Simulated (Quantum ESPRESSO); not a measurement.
# BAs (F-43m): a volume series of phonon spectra, part 2 of 9

Aim: how the vibrations of BAs shift with volume, and the expansion that follows.

Measurements to reproduce:
- volume expansion coefficient 11.55 1e-6/K near room temperature (given in “Basic Physical Properties of Cubic Boron Arsenide (three times its linear coefficient)”, 2019, arxiv:1911.11281)
- volume expansion coefficient 10.8 1e-6/K near room temperature (given in “Thermal expansion coefficients of high thermal conducting BAs and BP materials (three times its linear coefficient)”, 2019, arxiv:1906.04101)

Quantum ESPRESSO 7.5; DFT LDA, scalar-relativistic, plane waves, GBRV ultrasoft pseudopotentials.

So far. Step 2 (Probe on a coarse mesh): The start is under -2.5 GPa at this level and looks like an insulator or semiconductor on this mesh.

### 3. Relaxation

The vibrations must be taken about the equilibrium of this functional, not about the starting cell, so the structure is relaxed.

The input, relax.in:

```
&CONTROL
  calculation   = 'vc-relax'
  prefix        = 'x'
  outdir        = './tmp'
  pseudo_dir    = './pseudo'
  tprnfor       = .true.
  tstress       = .true.
  forc_conv_thr = 2.0d-05
  etot_conv_thr = 1.0d-07
  nstep         = 40
/
&SYSTEM
  ibrav       = 0
  nat         = 2
  ntyp        = 2
  ecutwfc     = 40.0
  ecutrho     = 240.0
  occupations = 'fixed'
  nbnd        = 6
/
&ELECTRONS
  conv_thr         = 1.0d-11
  mixing_beta      = 0.7
  electron_maxstep = 100
/
&IONS
/
&CELL
  press_conv_thr = 0.1
/
ATOMIC_SPECIES
 B      10.8100  B.upf
 As     74.9216  As.upf
CELL_PARAMETERS angstrom
     0.000000000    2.388500000    2.388500000
     2.388500000    0.000000000    2.388500000
     2.388500000    2.388500000    0.000000000
ATOMIC_POSITIONS crystal
 B      0.000000000   0.000000000   0.000000000
 As     0.250000000   0.250000000   0.250000000
K_POINTS automatic
 10 10 10 0 0 0
```

The run is started by

```bash
OMP_NUM_THREADS=1 mpirun -n 8 pw.x -nk 8 -in relax.in > relax.out
```

Log:

```text
[banner, memory and clock lines left out]
Program PWSCF v.7.5

     Message from routine setup:
     using ibrav=0 with symmetry is DISCOURAGED, use correct ibrav instead

     G-vector sticks info

     bravais-lattice index     =            0
     lattice parameter (alat)  =       6.3832  a.u.
     unit-cell volume          =     183.9087 (a.u.)^3
     number of atoms/cell      =            2
     number of atomic types    =            2
     number of electrons       =         8.00
     number of Kohn-Sham states=            6
     kinetic-energy cutoff     =      40.0000  Ry
     charge density cutoff     =     240.0000  Ry
     scf convergence threshold =      1.0E-11
     mixing beta               =       0.7000
     number of iterations used =            8  plain     mixing
     energy convergence thresh.=      1.0E-07
     force convergence thresh. =      2.0E-05
     press convergence thresh. =      1.0E-01
     Exchange-correlation= SLA  PZ   NOGX NOGC
                           (   1   1   0   0   0   0   0)
     nstep                     =           40

     celldm(1)=   6.383210  celldm(2)=   0.000000  celldm(3)=   0.000000
     celldm(4)=   0.000000  celldm(5)=   0.000000  celldm(6)=   0.000000

     crystal axes: (cart. coord. in units of alat)
               a(1) = (   0.000000   0.707107   0.707107 )
               a(2) = (   0.707107   0.000000   0.707107 )
               a(3) = (   0.707107   0.707107   0.000000 )

     reciprocal axes: (cart. coord. in units 2 pi/alat)
               b(1) = ( -0.707107  0.707107  0.707107 )
               b(2) = (  0.707107 -0.707107  0.707107 )
               b(3) = (  0.707107  0.707107 -0.707107 )

     PseudoPot. # 1 for B  read from file:
     ./pseudo/B.upf
     Pseudo is Ultrasoft + core correction, Zval =  3.0
     Using radial grid of  781 points,  4 beta functions with:
                l(1) =   0
                l(2) =   0
                l(3) =   1
                l(4) =   1
     Q(r) pseudized with  8 coefficients,  rinner =    1.100   1.100   1.100

     PseudoPot. # 2 for As read from file:
     ./pseudo/As.upf
     Pseudo is Ultrasoft + core correction, Zval =  5.0
     Using radial grid of  875 points,  6 beta functions with:
                l(1) =   0
                l(2) =   0
                l(3) =   1
                l(4) =   1
                l(5) =   2
                l(6) =   2
     Q(r) pseudized with  8 coefficients,  rinner =    1.300   1.300   1.300
                                                       1.300   1.300

     atomic species   valence    mass     pseudopotential
     B                 3.00    10.81000     B ( 1.00)
     As                5.00    74.92160     As( 1.00)

     24 Sym. Ops. (no inversion) found

   Cartesian axes

     site n.     atom                  positions (alat units)
         1        B      tau(   1) = (   0.0000000   0.0000000   0.0000000  )
         2        As     tau(   2) = (   0.3535534   0.3535534   0.3535534  )

     number of k points=    47
                       cart. coord. in units 2pi/alat
        k(    1) = (   0.0000000   0.0000000   0.0000000), wk =   0.0020000
        k(    2) = (   0.0707107   0.0707107  -0.0707107), wk =   0.0160000
        k(    3) = (   0.1414214   0.1414214  -0.1414214), wk =   0.0160000
        k(    4) = (   0.2121320   0.2121320  -0.2121320), wk =   0.0160000
        k(    5) = (   0.2828427   0.2828427  -0.2828427), wk =   0.0160000
        k(    6) = (  -0.3535534  -0.3535534   0.3535534), wk =   0.0080000
        k(    7) = (   0.1414214  -0.0000000   0.0000000), wk =   0.0120000
        k(    8) = (   0.2121320   0.0707107  -0.0707107), wk =   0.0480000
        k(    9) = (   0.2828427   0.1414214  -0.1414214), wk =   0.0480000
        k(   10) = (   0.3535534   0.2121320  -0.2121320), wk =   0.0480000
        k(   11) = (  -0.2828427  -0.4242641   0.4242641), wk =   0.0480000
        k(   12) = (  -0.2121320  -0.3535534   0.3535534), wk =   0.0480000
        k(   13) = (  -0.1414214  -0.2828427   0.2828427), wk =   0.0480000
        k(   14) = (  -0.0707107  -0.2121320   0.2121320), wk =   0.0480000
        k(   15) = (   0.0000000  -0.1414214   0.1414214), wk =   0.0240000
        k(   16) = (   0.2828427  -0.0000000   0.0000000), wk =   0.0120000
[...]
Dense  grid:    11575 G-vectors     FFT dimensions: (  32,  32,  32)

     Smooth grid:     6231 G-vectors     FFT dimensions: (  25,  25,  25)

     Initial potential from superposition of free atoms

     starting charge       7.9996, renormalised to       8.0000
     Starting wfcs are    8 randomized atomic wfcs

     per-process dynamical memory:    17.4 Mb

     Self-consistent Calculation

     iteration #  1     ecut=    40.00 Ry     beta= 0.70
     Davidson diagonalization with overlap
     ethr =  1.00E-02,  avg # of iterations =  2.6

     total energy              =     -46.14987181 Ry
     estimated scf accuracy    <       0.14463150 Ry

     iteration #  2     ecut=    40.00 Ry     beta= 0.70
     Davidson diagonalization with overlap
     ethr =  1.81E-03,  avg # of iterations =  2.1

     total energy              =     -46.18540137 Ry
     estimated scf accuracy    <       0.03642112 Ry

     iteration #  3     ecut=    40.00 Ry     beta= 0.70
     Davidson diagonalization with overlap
     ethr =  4.55E-04,  avg # of iterations =  1.7

     total energy              =     -46.19141084 Ry
     estimated scf accuracy    <       0.00049612 Ry

     iteration #  4     ecut=    40.00 Ry     beta= 0.70
     Davidson diagonalization with overlap
     ethr =  6.20E-06,  avg # of iterations =  6.0

     total energy              =     -46.19191275 Ry
     estimated scf accuracy    <       0.00034988 Ry

     iteration #  5     ecut=    40.00 Ry     beta= 0.70
     Davidson diagonalization with overlap
     ethr =  4.37E-06,  avg # of iterations =  2.0

     total energy              =     -46.19200094 Ry
     estimated scf accuracy    <       0.00000470 Ry

     iteration #  6     ecut=    40.00 Ry     beta= 0.70
     Davidson diagonalization with overlap
     ethr =  5.88E-08,  avg # of iterations =  4.8

     total energy              =     -46.19200617 Ry
     estimated scf accuracy    <       0.00000009 Ry

     iteration #  7     ecut=    40.00 Ry     beta= 0.70
     Davidson diagonalization with overlap
     ethr =  1.15E-09,  avg # of iterations =  5.7

     total energy              =     -46.19200640 Ry
     estimated scf accuracy    <       0.00000004 Ry

     iteration #  8     ecut=    40.00 Ry     beta= 0.70
     Davidson diagonalization with overlap
[...]
Using radial grid of  781 points,  4 beta functions with:
                l(1) =   0
                l(2) =   0
                l(3) =   1
                l(4) =   1
     Q(r) pseudized with  8 coefficients,  rinner =    1.100   1.100   1.100

     PseudoPot. # 2 for As read from file:
     ./pseudo/As.upf
     Pseudo is Ultrasoft + core correction, Zval =  5.0
     Using radial grid of  875 points,  6 beta functions with:
                l(1) =   0
                l(2) =   0
                l(3) =   1
                l(4) =   1
                l(5) =   2
                l(6) =   2
     Q(r) pseudized with  8 coefficients,  rinner =    1.300   1.300   1.300
                                                       1.300   1.300

     atomic species   valence    mass     pseudopotential
     B                 3.00    10.81000     B ( 1.00)
     As                5.00    74.92160     As( 1.00)

     24 Sym. Ops. (no inversion) found

   Cartesian axes

     site n.     atom                  positions (alat units)
         1        B      tau(   1) = (   0.0000000  -0.0000000  -0.0000000  )
         2        As     tau(   2) = (   0.3514132   0.3514132   0.3514132  )

     number of k points=    47
                       cart. coord. in units 2pi/alat
[...]
k(   40) = (   0.0000000  -0.2845653   0.4268479), wk =   0.0480000
        k(   41) = (  -0.1422826  -0.5691305   0.7114132), wk =   0.0480000
        k(   42) = (  -0.0711413  -0.4979892   0.6402719), wk =   0.0960000
        k(   43) = (   0.0000000  -0.4268479   0.5691305), wk =   0.0480000
        k(   44) = (  -0.7114132   0.1422826   0.0000000), wk =   0.0240000
        k(   45) = (  -0.1422826  -0.4268479   0.7114132), wk =   0.0480000
        k(   46) = (  -0.0711413  -0.3557066   0.6402719), wk =   0.0480000
        k(   47) = (  -0.7114132   0.2845653   0.0000000), wk =   0.0240000

     Dense  grid:    11311 G-vectors     FFT dimensions: (  32,  32,  32)

     Smooth grid:     6183 G-vectors     FFT dimensions: (  25,  25,  25)

     Initial potential from superposition of free atoms

     starting charge       7.9996, renormalised to       8.0000
     Starting wfcs are    8 randomized atomic wfcs

     per-process dynamical memory:    23.7 Mb

     Self-consistent Calculation

[...]
total energy              =     -46.19228720 Ry
[...]
iteration # 21     ecut=    40.00 Ry     beta= 0.70
     Davidson diagonalization with overlap
     ethr =  1.00E-13,  avg # of iterations =  1.7

     total energy              =     -46.19228720 Ry
     estimated scf accuracy    <          2.2E-12 Ry

     iteration # 22     ecut=    40.00 Ry     beta= 0.70
     Davidson diagonalization with overlap
     ethr =  1.00E-13,  avg # of iterations =  1.0

     total energy              =     -46.19228720 Ry
     estimated scf accuracy    <          2.2E-13 Ry

     iteration # 23     ecut=    40.00 Ry     beta= 0.70
     Davidson diagonalization with overlap
     ethr =  1.00E-13,  avg # of iterations =  1.0

     total energy              =     -46.19228720 Ry
     estimated scf accuracy    <          3.5E-13 Ry

     iteration # 24     ecut=    40.00 Ry     beta= 0.70
     Davidson diagonalization with overlap
     ethr =  1.00E-13,  avg # of iterations =  1.0

     total energy              =     -46.19228720 Ry
     estimated scf accuracy    <          7.1E-13 Ry

     iteration # 25     ecut=    40.00 Ry     beta= 0.70
     Davidson diagonalization with overlap
     ethr =  1.00E-13,  avg # of iterations =  1.0

     total energy              =     -46.19228720 Ry
     estimated scf accuracy    <          3.8E-13 Ry

     iteration # 26     ecut=    40.00 Ry     beta= 0.70
     Davidson diagonalization with overlap
     ethr =  1.00E-13,  avg # of iterations =  1.0

     total energy              =     -46.19228720 Ry
     estimated scf accuracy    <          6.4E-13 Ry

     iteration # 27     ecut=    40.00 Ry     beta= 0.70
     Davidson diagonalization with overlap
     ethr =  1.00E-13,  avg # of iterations =  1.0

     total energy              =     -46.19228720 Ry
     estimated scf accuracy    <          1.1E-13 Ry

     iteration # 28     ecut=    40.00 Ry     beta= 0.70
     Davidson diagonalization with overlap
     ethr =  1.00E-13,  avg # of iterations =  1.0

     End of self-consistent calculation

          k = 0.0000 0.0000 0.0000 (   749 PWs)   bands (ev):

[...]
k = 0.0000-0.1423 0.1423 (   769 PWs)   bands (ev):

[...]
k = 0.2846 0.0000-0.0000 (   785 PWs)   bands (ev):

[...]
k = 0.3557 0.0711-0.0711 (   780 PWs)   bands (ev):

[...]
k = 0.4268 0.1423-0.1423 (   775 PWs)   bands (ev):

[...]
k = 0.0000-0.2846 0.2846 (   770 PWs)   bands (ev):

[...]
k = 0.4268-0.0000 0.0000 (   781 PWs)   bands (ev):

[...]
k = 0.4980 0.0711-0.0711 (   774 PWs)   bands (ev):

[...]
k = 0.5691 0.0000-0.0000 (   773 PWs)   bands (ev):

[...]
k = 0.0000-0.5691 0.5691 (   764 PWs)   bands (ev):

[...]
k =-0.7114 0.0000 0.0000 (   774 PWs)   bands (ev):

[...]
k = 0.2846 0.1423-0.0000 (   774 PWs)   bands (ev):

[...]
k = 0.3557 0.2134-0.0711 (   776 PWs)   bands (ev):

[...]
k =-0.2134-0.3557 0.4980 (   768 PWs)   bands (ev):

[...]
k = 0.4268 0.1423-0.0000 (   772 PWs)   bands (ev):

[...]
k =-0.2134-0.4980 0.6403 (   771 PWs)   bands (ev):

[...]
k =-0.1423-0.4268 0.5691 (   765 PWs)   bands (ev):

[...]
k =-0.0711-0.3557 0.4980 (   768 PWs)   bands (ev):

[...]
k = 0.0000-0.2846 0.4268 (   776 PWs)   bands (ev):

[...]
k =-0.1423-0.5691 0.7114 (   767 PWs)   bands (ev):

[...]
k =-0.0711-0.4980 0.6403 (   763 PWs)   bands (ev):

[...]
k = 0.0000-0.4268 0.5691 (   765 PWs)   bands (ev):

    -2.8488   0.6511   2.4783   4.7322  11.7541  15.2748

          k =-0.7114 0.1423 0.0000 (   764 PWs)   bands (ev):

    -2.6735   0.2304   3.9285   3.9966  11.0057  11.0141

          k =-0.1423-0.4268 0.7114 (   762 PWs)   bands (ev):

    -3.1912   0.9919   3.0321   4.3602  13.0228  13.9155

          k =-0.0711-0.3557 0.6403 (   768 PWs)   bands (ev):

    -2.7796   0.6396   2.7910   4.0103  13.3230  14.3909

          k =-0.7114 0.2846 0.0000 (   760 PWs)   bands (ev):

    -2.5760   0.5286   3.1355   3.3836  13.1332  13.4682

     highest occupied, lowest unoccupied level (ev):     8.6149    9.7176

!    total energy              =     -46.19228720 Ry
     estimated scf accuracy    <          3.8E-14 Ry

     The total energy is the sum of the following terms:
     one-electron contribution =       6.79678845 Ry
     hartree contribution      =       1.23075318 Ry
     xc contribution           =     -34.16501231 Ry
     ewald contribution        =     -20.05481652 Ry

     convergence has been achieved in  28 iterations

     Forces acting on atoms (cartesian axes, Ry/au):

     atom    1 type  1   force =    -0.00000000    0.00000000   -0.00000000
     atom    2 type  2   force =     0.00000000    0.00000000    0.00000000

     Total force =     0.000000     Total SCF correction =     0.000000

     Computing stress (Cartesian axis) and pressure

          total   stress  (Ry/bohr**3)                   (kbar)     P=       -0.06
  -0.00000043   0.00000000  -0.00000000           -0.06        0.00       -0.00
   0.00000000  -0.00000043  -0.00000000            0.00       -0.06       -0.00
  -0.00000000   0.00000000  -0.00000043           -0.00        0.00       -0.06

     XML data file, charge density, pseudopotentials, collected wavefunctions
```

Wall time 4.2 s (8 MPI ranks of Arm Neoverse V2, shared host); 33 s of CPU time.

Relaxation path:

```
step  energy less that of the first step (eV)  largest force (eV/Å)  volume (Å³)
   1                                   0.0000                0.0000        27.25
   2                                  -0.0037                0.0000        26.89
   3                                  -0.0040                0.0000        26.76
   4                                  -0.0040                0.0000        26.76
   5                                  -0.0038                0.0000        26.76
```

```
conventional cell, symmetrised  before  after  change
                         a (Å)   4.777  4.748  -0.6 %
                         b (Å)   4.777  4.748  -0.6 %
                         c (Å)   4.777  4.748  -0.6 %
              volume (Å³/atom)   13.63  13.38  -1.8 %
```

Final coordinates:

```
B As
1.0
     0.00000    2.37404    2.37404
     2.37404    0.00000    2.37404
     2.37404    2.37404    0.00000
B As
1 1
Direct
  0.00000 0.00000 0.00000
  0.25000 0.25000 0.25000
```

Numbers from this step:

```yaml
volume_per_atom: 13.38 Å³
pressure: -0.006000 GPa
gap_on_the_k_mesh: 1.103 eV
```

After the last step pw.x solved the final cell once more on a basis chosen for it, which moves the energy without moving the atoms.

[end of part 2 of 9]

[Logs are printed without paths, hosts, clocks, repeated set-up lines and the standing remarks that a program may print on its own settings, such as how far it seeks lower states.]

[Hosts, paths, dates, database ids (printed as entryN), source tags and the programs' standing remarks are cut or masked in the printed files.]

[A step with changed settings may run another functional than the one named; its input shows which.]

[Of the runs on displaced cells, only some may be shown.]
